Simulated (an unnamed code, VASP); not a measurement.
## AlAs in VASP and in the unnamed code

INCAR

```
ALGO = Normal ; EDIFF = 1E-6
ENCUT = 520 ; GGA = PE
ISIF = 2 ; ISMEAR = 0
LASPH = True ; LCHARG = True
LELF = True ; LREAL = False
LVHAR = True ; LWAVE = False
NBANDS = 16 ; NELM = 80
PREC = Accurate ; SIGMA = 0.05
```

File KPOINTS:

```
k-points
0
Gamma
  9 9 4
```

File POSCAR:

```
AlAs
1.0
    4.0023940520      0.0000000000      0.0000000000
   -2.0011970260      3.4661749250      0.0000000000
    0.0000000000      0.0000000000      6.5778050000
Al As
2 2
Direct
    0.3333333333      0.6666666667      0.0006830000
    0.6666666667      0.3333333333      0.5006830000
    0.3333333333      0.6666666667      0.3753170000
    0.6666666667      0.3333333333      0.8753170000
```

Input for the unnamed code:

```yaml
crystal:
  lattice:
    - [4.002394052, 0.0, 0.0]
    - [-2.001197026, 3.466174925, 0.0]
    - [0.0, 0.0, 6.577805]
  atoms:
    - { symbol: Al, position: [0.3333333333, 0.6666666667, 0.000683] }
    - { symbol: Al, position: [0.6666666667, 0.3333333333, 0.500683] }
    - { symbol: As, position: [0.3333333333, 0.6666666667, 0.375317] }
    - { symbol: As, position: [0.6666666667, 0.3333333333, 0.875317] }
basis:
  ecutwfc: 420
kpoints:
  mp_grid: { grid: [9, 9, 4] }
hamiltonian:
  xc: pbe
scf:
  occupations: { method: gaussian, width: 0.05 }
output:
  forces: true
  stress: true
  eigenvalues: true
```

Measurements of this composition are mostly on another form, of space group No. 216.

Alike in both runs: task single point; functional PBE; k mesh 9 × 9 × 4; occupations gaussian, width 0.05 eV; no spin polarisation.

```csv
,VASP,unnamed code
version,VASP 6.6.1,unnamed code
potentials or method,"VASP PAW PBE potentials, release 64 (Al, As)","scalar-relativistic, plane waves, PAW"
plane-wave cutoff (eV),520,420
valence electrons in the cell,16,36
```

```csv
,VASP,unnamed code,unnamed code less VASP
gap on the k mesh at the Fermi level (eV),1.78,1.79,+0.011
least direct gap on the mesh (eV),1.78,1.79,+0.007
pressure (GPa),2.3,2.1,-0.18
rms of the force components (eV/Å),0.006,0.006,-0.0005
```

Atom by atom the forces differ by 0.001 eV/Å (rms over components). With one functional, cell and mesh, what is left measures potentials, basis and numerics. The two sets of potentials don't hold the same shells in valence.

Caveats: an odd mesh through Γ misses points on the zone boundary, where band edges often lie. As with any semilocal functional, this PBE gap is likely too small.
